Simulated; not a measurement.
## Al$_{3}$GaN$_{4}$: how the k-point mesh moves the results

Level of theory: DFT PBE, scalar-relativistic, plane waves, PAW.

```xyz
8
Lattice="5.0665 -0.0019 0.0390 -0.0012 3.1036 -0.0249 0.0385 -0.0431 5.3965" Properties=species:S:1:pos:R:3 pbc="T T T"
Al    2.4682    1.6199    0.9294
Al    0.0891    1.4574    4.5051
Al    0.0079   -0.0488    1.8379
Ga    2.3825   -0.1049    3.6069
N     0.5613    0.1062    3.6662
N     0.6468    1.4893    0.9322
N     3.1773    1.4346    4.6940
N     3.1622   -0.0380    1.9047
```

```json
{
  "plane-wave cutoff": "420 eV",
  "occupation rule": "Gaussian smearing, 0.02 eV",
  "spin treatment": "unpolarised"
}
```

The atoms are held and the k-point mesh is swept. Energies are extrapolated to zero smearing and count from the reference run, 6×8×4. The cell was strained and its atoms displaced at random, so that forces don't vanish. The meshes are Γ-centred. Pressure is positive in compression.

Times are rough; the reference took 25 s on 2 threads of Intel(R) Xeon(R) Processor @ 2.50GHz (Skylake/Cascade Lake), on a shared host, peak memory 0.48 GiB.

```tsv
mesh	ΔE (meV/atom)	P (GPa)	largest change of a force component (eV/Å)	gap on mesh (eV)	irreducible points	wall time (s)
1×1×1	1179	15.50	2.539	2.378	1	2.8
2×2×1	92.7	10.05	0.329	2.746	4	2.9
2×4×2	5.56	10.52	0.021	2.795	12	4.3
4×4×2	5.14	10.55	0.019	2.795	20	5.9
4×6×4	0.20	10.58	0.001	2.801	52	13
6×8×4	0.00	10.58	0.000	2.802	100	25
```